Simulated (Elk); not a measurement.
PbSe (Clausthalite): equation of state with PBEsol

The system is PbSe (Clausthalite).

```
Pb Se
1.0
     0.00000    3.06065    3.06065
     3.06065    0.00000    3.06065
     3.06065    3.06065    0.00000
Pb Se
1 1
Direct
  0.00000 0.00000 0.00000
  0.50000 0.50000 0.50000
```

* Program: Elk 11.2.3 (patched build)
* Task: equation of state
* Functional: PBEsol
* Potentials or basis: APW+lo converged
* rgkmax: 10
* k mesh: 8 × 8 × 8
* Occupations: fermi-dirac, width 0.05 eV
* Spin: no spin polarisation

* Equilibrium volume: 28.41 Å³/atom
* Bulk modulus: 53 GPa
* Pressure derivative of the bulk modulus: 4.1

Energy against volume, from the lowest point:
```csv
volume (Å³/atom),energy (meV/atom)
26.951,13.28
27.524,4.50
28.097,0.23
28.671,0.00
29.244,3.42
29.818,10.19
30.391,19.89
```

All runs of the series together: 3.3 min on 4 threads of Arm Neoverse V1, on a shared host.

The cell as given is a measured one (28.67 Å³/atom); PBEsol puts the equilibrium volume -0.9 % from it, thermal expansion not counted.

Spin-orbit coupling is left out, which matters for the levels of Pb.
